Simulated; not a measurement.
## Coordination and 9Be quadrupole coupling in LuBe13

Cell: a computed structure from the Materials Project (it need not be an observed phase), taken as it stands.

```cif
data_LuBe13
_symmetry_space_group_name_H-M 'Fm-3c'
_symmetry_Int_Tables_number 226
_cell_length_a 10.1184
_cell_length_b 10.1184
_cell_length_c 10.1184
_cell_angle_alpha 90.000
_cell_angle_beta 90.000
_cell_angle_gamma 90.000
loop_
_atom_site_label
_atom_site_type_symbol
_atom_site_symmetry_multiplicity
_atom_site_Wyckoff_symbol
_atom_site_fract_x
_atom_site_fract_y
_atom_site_fract_z
Lu Lu 8 a 0.2500 0.7500 0.7500
Be3 Be 96 i 0.0000 0.6147 0.6771
Be27 Be 8 b 0.0000 0.5000 0.5000
```

One atom of each set is listed; the run and its k-mesh use a cell of 28 atoms with edges of 7.15, 7.15, 7.15 Å.

Level of theory: DFT, PBE, plane waves and PAW, scalar-relativistic, 420 eV cutoff, Γ-centred 5×5×5 k-points, Fermi–Dirac smearing 0.05 eV.

Q(9Be) = 52.88 mb.

**Question.** Rank these Be sites by |C_Q|, smallest first.
A. Be27: 12 Be at 2.13 Å
B. Be3: 10 Be at 2.13–2.32 Å

**Answer.** A (0 MHz, η = –), B (0.181 MHz, η = 0.79).

Be27 sits on a cubic site, where every gradient vanishes.

With no gap above 0.1 eV, as in a metal, the gradients converge slowly in k; expect changes of a tenth or more on a denser mesh.

The run behind this (28 atoms in its input) needed 49 s (wall time) on one thread of Arm Neoverse V1. The command was `dft run input.yaml --threads 1 --pin off --max-ram 2560MiB --backend cpu --events-out ev --progress --plain --runs-dir out`. The host was shared with other jobs. The program was a development build.
